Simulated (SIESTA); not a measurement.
Runs of SIESTA 5.4.2 on Fe2O3 (Hematite). It takes space group R-3c (No. 167, trigonal). The conventional cell has a = 5.038 Å, b = 5.038 Å, c = 13.772 Å, α = 90.00°, β = 90.00°, γ = 120.00°. Fe (site symmetry 3) is surrounded by 6 O at 1.95 to 2.12 Å. Around O (site symmetry 2) lie 4 Fe at 1.95 to 2.12 Å. 

```csv
level,potentials or basis,gap on the mesh (eV),pressure (GPa),moment (μB),largest force (eV/Å)
PBE,"PseudoDojo 0.4 standard (PBE files), TZP (energy shift 0.003 Ry; two zetas on semicore shells)",none,1.2,(c),0.66
AM05,"PseudoDojo 0.4 standard (PBEsol files), DZP (energy shift 0.003 Ry; two zetas on semicore shells)",none,-11.1,13.57,0.87
PBEsol,"PseudoDojo 0.4 standard (PBEsol files), DZP (energy shift 0.003 Ry; two zetas on semicore shells)",none,(b),14.79,0.76
PBE,"PseudoDojo 0.4 standard (PBE files), SZ (energy shift 0.003 Ry)",none,-25.5,4.17,(a)
```

Alike in all rows: task band structure; spin collinear, ferromagnetic start; cell as given; k mesh 5 × 5 × 5; smearing fermi-dirac 0.05 eV; grid cutoff 800 Ry; energy shift 0.003 Ry.

Estimate the missing entries.

(a) 1.17; (b) -8.3; (c) 15.72.

Caveats: short orbitals over semicore shells can move pressures by several GPa; the basis of atomic orbitals isn't converged, which shifts pressures, moduli and gaps; semilocal functionals often make such compounds metallic where correlation or magnetic order opens a gap, which also shifts bond lengths; only a ferromagnetic start was run, and an antiferromagnetic order may lie lower in energy; the potentials were made for another functional, which shifts forces and pressure (some runs); the basis has no polarisation orbitals (some runs); so large a pressure means that the cell lies far from this level's equilibrium, or that cutoff or potentials fall short (some runs).

A gap of «none» marks a metal or a gap under the smearing width.

Wall-clock times with 10 atoms in the input: AM05 band structure, 3.9 min on one thread of Intel Xeon 6975P-C (Granite Rapids); PBE band structure (2 runs), 2.5 to 9.1 min each on one thread of Arm Neoverse V1; PBEsol band structure, 6.2 min on one thread of Arm Neoverse V1. This isn't a like-for-like benchmark. The hosts were shared with other jobs.
